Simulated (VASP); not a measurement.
# AlGaN2 in VASP: one cell, several levels of theory

What does VASP give for AlGaN2 built on the database structure prototype, under +4.9 % equal strain in all directions, the cell held fixed? Runs: PBE, r2SCAN.

The runs shown are made with VASP 6.6.1. PAW datasets, plane waves. No spin polarisation and no zero-point or thermal motion.

## 1. The structure to begin with

The cell comes from an earlier relaxation with r2SCAN in another program, then strained, with the atoms relaxed again.

The symmetry is P-4m2 (No. 115, tetragonal); a = 3.291 Å, c = 4.638 Å in the conventional setting, 12.56 Å³ an atom. Around Al lie 4 N at 1.98 Å; around Ga lie 4 N at 2.04 Å; around N lie 2 Al at 1.98 Å and 2 Ga at 2.04 Å.

The structure in full:

Space group P-4m2 (No. 115). a = 3.291 Å, b = 3.291 Å, c = 4.638 Å, α = 90.00°, β = 90.00°, γ = 90.00°
```tsv
atom	site	symmetry	x	y	z
Al	1c	-4m2	0.5000	0.5000	0.5000
Ga	1a	-4m2	0.0000	0.0000	0.0000
N	2g	2mm.	0.5000	0.0000	0.7389
```

## 2. PBE

INCAR reads:

```
ENCUT = 520.000000
SIGMA = 0.020000
EDIFF = 1.00e-07
GGA = PE
PREC = Accurate
IBRION = -1
ISIF = 2
ISMEAR = -1
NBANDS = 21
NELM = 120
NSW = 0
LASPH = .TRUE.
LCHARG = .FALSE.
LWAVE = .FALSE.
LREAL = .FALSE.
```

KPOINTS reads:

```
KPOINTS created by Atomic Simulation Environment
0
Gamma
8 8 6
0 0 0
```

KPOINTS_OPT reads:

```
special points
6
Reciprocal
0.0000000000 0.0000000000 0.0000000000 1
0.0000000000 0.5000000000 0.0000000000 1
0.5000000000 0.5000000000 0.0000000000 1
0.0000000000 0.0000000000 0.5000000000 1
0.0000000000 0.5000000000 0.5000000000 1
0.5000000000 0.5000000000 0.5000000000 1
```

POSCAR reads:

```
Al Ga N
 1.0000000000000000
     3.2909988873999998    0.0000000000000000    0.0000000000000000
     0.0000000000000000    3.2909988873999998    0.0000000000000000
     0.0000000000000000    0.0000000000000000    4.6376654479999999
 Al  Ga  N
   1   1   2
Cartesian
  1.6454994436999997  1.6454994436999997  2.3188327240000000
  0.0000000000000000 -0.0000000000000000 -0.0000000000000000
  1.6454994436999997  0.0000000000000000  3.4268759948265397
 -0.0000000000000000  1.6454994436999997  1.2107894531734595
```

The run uses the recommended PBE PAW datasets (26 valence electrons a neutral cell).

Launch:

```
> mpirun -np 1 vasp_std
```

## 3. r2SCAN

INCAR reads:

```
ENCUT = 520.000000
SIGMA = 0.010000
EDIFF = 1.00e-07
ALGO = Normal
METAGGA = R2SCAN
PREC = Accurate
IBRION = -1
ISIF = 2
ISMEAR = 0
NBANDS = 21
NELM = 120
NSW = 0
LASPH = .TRUE.
LCHARG = .FALSE.
LWAVE = .FALSE.
LREAL = .FALSE.
```

KPOINTS is that of step 2.

KPOINTS_OPT is that of step 2.

POSCAR is that of step 2.

What does the calculation give? Wanted: for each run, gap; pressure; largest force.

The runs gave:

```
 level  gap (eV)  pressure (GPa)  largest force (eV/Å)
   PBE      1.85          -16.44                 0.111
r2SCAN      2.31          -21.43                 0.067
```

**Reading.** The gap spans 1.85 eV (PBE) to 2.31 eV (r2SCAN). At this one volume the pressure spans -21.4 GPa (r2SCAN) to -16.4 GPa (PBE): PBE wants the largest cell and r2SCAN the smallest. Forces up to 0.11 eV/Å (PBE) show atoms off their equilibrium places at that level; the least is 0.067 eV/Å (r2SCAN).

Wall time of the runs with 4 atoms in the input: PBE single point, 47 s; r2SCAN single point, 2.3 min. They ran on one MPI rank of Intel Xeon Platinum 8488C. The times give a sense of scale, and aren't a controlled comparison. The hosts were shared with other jobs.
